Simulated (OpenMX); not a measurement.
CuO (Tenorite) under changes of volume

One of the cells (10.338 Å³/atom); the others are scaled copies at fixed shape and fractional positions:

```
Cu O
1.0
     2.35736   -1.72263    0.00000
     2.35736    1.72263    0.00000
    -0.85566    0.00000    5.09137
Cu O
2 2
Cartesian
  0.7509 -0.8613 2.5457
  1.1787 0.8613 0.0000
  1.7156 0.2811 3.8185
  2.1434 -0.2811 1.2728
```

```yaml
Program: OpenMX 3.8.5
Functional: PBE
Potentials_or_basis: OpenMX 2013 PBE set, Cu6.0H-s3p2d2, O6.0-s2p2d1, fixed grid of 36 × 36 × 70 points
k_mesh: 11 × 11 × 5
Occupations: fermi-dirac, width 0.05 eV
Spin: no spin polarisation
```

```tsv
volume (Å³/atom)	energy over the lowest point (meV/atom)	largest force (eV/Å)
9.527	70.23	0.055
9.730	45.18	0.023
9.932	?	?
10.338	4.26	0.224
10.540	0.13	0.282
10.743	0.00	0.334
```

What does the run at 9.932 Å³/atom give?

Energy over the lowest point 26.25 meV/atom; largest force 0.097 eV/Å.

Worked out: A Birch-Murnaghan fit of order 3 (a polynomial in V^(-2/3)) to the other rows has its minimum at 10.65 Å³/atom with B0 = V·E''(V) = 157 GPa and B' = 4.5 at fixed shape and positions, which overstates the stiffness. It gives 26.31 meV/atom at 9.932 Å³/atom, against the run's 26.25.

Energies are extrapolated to zero smearing.

Caveats: the basis of atomic orbitals isn't converged, which shifts pressures, moduli and gaps; the run has no spin polarisation.

Timing: 6 timed runs behind this (PBE single point; inputs of 4 atoms) took 2.9 to 3.3 min of wall time each (median 3.2 min), on one thread of Arm Neoverse V1. Launch command: `openmx CuO.dat -nt 1 > CuO.std`. The hosts were shared with other jobs, which can slow a run.
